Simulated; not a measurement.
The system is GeSe2.

```
Se Ge
1.0
    -2.96832    2.96832    4.78565
     2.96832   -2.96832    4.78565
     2.96832    2.96832   -4.78565
Se Ge
4 2
Direct
  0.11296 0.12500 0.48796
  0.87500 0.36296 0.98796
  0.37500 0.88704 0.01204
  0.63704 0.62500 0.51204
  0.00000 0.00000 0.00000
  0.75000 0.25000 0.50000
```

The cell comes from a database or a generator and needn't be the stable form of this composition.

Base run:

| Item | Value |
| --- | --- |
| Program | unnamed code |
| Functional | LDA |
| Potentials or basis | built-in PAW |
| Cutoff | 420 eV (not typed: the program's choice for these potentials) |
| k mesh | 6 × 6 × 6 |
| Occupations | fermi-dirac, width 0.05 eV |
| Spin | no spin polarisation |

Its results: band gap on the k mesh 1.52 eV, indirect (least direct gap 1.60 eV); pressure -1.8 GPa; largest force 0.026 eV/Å.

Problem. The run is repeated on the same cell with these changes: functional from LDA to PBEsol. What comes out?

Solution. Band gap on the k mesh 1.60 eV, indirect (least direct gap 1.73 eV); pressure -0.3 GPa; largest force 0.110 eV/Å.

PBEsol binds less tightly than LDA, so the same cell stands under more pressure.

Caveats: the PAW data sets come from PBE, with cores solved anew for the run's functional, which leaves a small shift of forces and pressure.

Wall time of the runs with 6 atoms in the input: PBEsol band structure, 60 s; LDA band structure, 98 s. They ran on one thread of Intel Xeon at 2.3 GHz. Launch command: `dft run input.yaml --threads 1 --pin off --max-ram 3584MiB --backend cpu --events-out ev --progress --plain --runs-dir out`. Each time covers all that its run computed. The hosts were shared with other jobs. The program was a development build.
